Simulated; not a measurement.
The system is BaLiF3.

```
Ba F Li
1.0
     3.98858    0.00000    0.00000
     0.00000    3.98858    0.00000
     0.00000    0.00000    3.98858
Ba F Li
1 3 1
Direct
  0.00000 0.00000 0.00000
  0.50000 0.00000 0.50000
  0.50000 0.50000 0.00000
  0.00000 0.50000 0.50000
  0.50000 0.50000 0.50000
```

The cell comes from a database or a generator and needn't be the stable form of this composition.

| Property | Result |
| --- | --- |
| Program | unnamed code |
| Task | relaxation of cell and atoms |
| Functional | PBEsol |
| Dispersion | D3(BJ) |
| Potentials or basis | built-in PAW |
| Cutoff | 420 eV (not typed: the program's choice for these potentials) |
| k mesh | 7 × 7 × 7 |
| Occupations | fermi-dirac, width 0.05 eV |
| Spin | no spin polarisation |

At the start: volume 12.69 Å³/atom.

Question: How do energy, volume and symmetry change on relaxing?

Answer: It ends after 6 steps and the volume is 12.05 Å³/atom (-5.0 %); space group Pm-3m (No. 221, to 0.05 Å).

Step by step:
| step | energy change (eV) | largest force (eV/Å) | volume (Å³) |
| --- | --- | --- | --- |
| 1 | 0.0000 | 0.0000 | 63.45 |
| 2 | -0.0489 | 0.0000 | 60.53 |
| 3 | -0.0491 | 0.0000 | 60.48 |
| 4 | -0.0405 | 0.0000 | 60.48 |
| 5 | -0.0416 | 0.0000 | 60.27 |
| 6 | -0.0406 | 0.0000 | 60.27 |

Final structure:
```cif
data_structure
_symmetry_space_group_name_H-M 'P 1'
_symmetry_Int_Tables_number 1
_cell_length_a 3.9207
_cell_length_b 3.9207
_cell_length_c 3.9207
_cell_angle_alpha 90.000
_cell_angle_beta 90.000
_cell_angle_gamma 90.000
_cell_volume 60.27
loop_
_atom_site_label
_atom_site_type_symbol
_atom_site_fract_x
_atom_site_fract_y
_atom_site_fract_z
_atom_site_occupancy
Ba1 Ba 0.00000 0.00000 0.00000 1
F1 F 0.50000 0.00000 0.50000 1
F2 F 0.50000 0.50000 0.00000 1
F3 F 0.00000 0.50000 0.50000 1
Li1 Li 0.50000 0.50000 0.50000 1
```

Caveat: the plane-wave basis is chosen anew once the cell has moved, so the energies of steps on either side of that aren't comparable; the pressure holds a Pulay correction of +0.7 GPa for the finite cutoff; the PAW data sets come from PBE, with cores solved anew for the run's functional, which leaves a small shift of forces and pressure.

Timing: the PBEsol+D3(BJ) cell relaxation behind this (5 atoms in its input) took 5.4 s of wall time on 2 threads of Intel Xeon Platinum 8488C (Sapphire Rapids), with a peak memory of 0.42 GiB. Launch command: `dft run input.yaml --threads 2 --pin off --max-ram 5632MiB --backend cpu --events-out ev --progress --plain --runs-dir out`. The host was shared with other jobs. The program was a development build.
